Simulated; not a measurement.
# SiNi3: the effect of functional

Crystal: SiNi3.

```xyz
4
Lattice="3.5182 0.0000 0.0000 0.0000 3.5182 0.0000 0.0000 0.0000 3.5182" Properties=species:S:1:pos:R:3 pbc="T T T"
Ni    1.7591    1.7591    0.0000
Ni    1.7591    0.0000    1.7591
Ni    0.0000    1.7591    1.7591
Si    0.0000    0.0000    0.0000
```

The cell isn't the ideal one: volume scaled by 0.98.

Alike in all runs:

| Item | Value |
| --- | --- |
| Program | unnamed code |
| Task | single point |
| Potentials or basis | all-electron LAPW, scalar-relativistic |
| Basis error allowed | 0.002 eV/atom |
| k mesh | 8 × 8 × 8 |
| Occupations | fermi-dirac, width 0.05 eV |
| Spin | collinear spin, ferromagnetic start |
| Starting moments | [1.0, 1.0, 1.0, 0.0] μB |

Problem. One run gave: pressure -16.9 GPa; moment 0.00 μB. Which functional did it use?
A. PBEsol
B. LDA
C. r2SCAN

Solution. B.

```csv
functional,cutoff,pressure (GPa),moment (μB)
LDA,288 eV (chosen from the basis error),-16.9,0.00
PBEsol,287 eV (chosen from the basis error),-10.5,0.00
r2SCAN,287 eV (chosen from the basis error),-9.9,0.17
```

Caveats: the starting moments weren't kept.

Wall times with 4 atoms in the input: LDA single point, 17 s; PBEsol single point, 18 s; r2SCAN single point, 36 s. They ran on 4 threads of Arm Neoverse V1. Each time covers all that its run computed. The hosts were shared, so the times are rough. The program was a development build.
